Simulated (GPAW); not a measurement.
Input of a GPAW 26.7.0 run:

Contents of run.py:

```python
from ase.dft.bandgap import bandgap
from ase.io import read, write
from ase.units import GPa
from gpaw import GPAW, PW

atoms = read('InTe.xyz')

calc = GPAW(mode=PW(600),
            xc='PBE',
            kpts={'size': (12, 12, 12), 'gamma': True},
            occupations={'name': 'fermi-dirac', 'width': 0.05},
            nbands=18,
            convergence={'density': 1e-05, 'energy': 1e-05},
            maxiter=80,
            txt='gpaw.txt')
atoms.calc = calc
energy = atoms.get_potential_energy()
forces = atoms.get_forces()
stress = atoms.get_stress()
calc.write('gs.gpw')
write('result.traj', atoms)
print(f'Energy: {energy:.6f} eV')
print('Forces (eV/A):')
print(forces.round(4))
print('Stress (GPa):', (stress / GPa).round(3))
print('Fermi level:', round(calc.get_fermi_level(), 4), 'eV')
print(f'Gap: {bandgap(calc)[0]:.4f} eV, direct: {bandgap(calc, direct=True)[0]:.4f} eV')
```

The input InTe.xyz:

```xyz
2
Lattice="0.0000000000 3.0800000000 3.0800000000 3.0800000000 0.0000000000 3.0800000000 3.0800000000 3.0800000000 0.0000000000" Properties=species:S:1:pos:R:3 pbc="T T T"
Te     3.0800000000      3.0800000000      3.0800000000
In     0.0000000000      0.0000000000      0.0000000000
```

Potentials or basis: GPAW PAW data sets (gpaw-data 1.2.1), pw.

Launch:

```sh
$ OMP_NUM_THREADS=1 python run.py
```

Predict the pressure.

2.4 GPa.

What does it give for the band gap on the k mesh?

None (metal or under the smearing width).

Spin-orbit coupling is left out, which matters for the levels of Te.

Time and hardware: the PBE single point behind this (2 atoms in its input) took 36 s (wall time) on one thread of Arm Neoverse V1. The host was shared, so the time is rough.
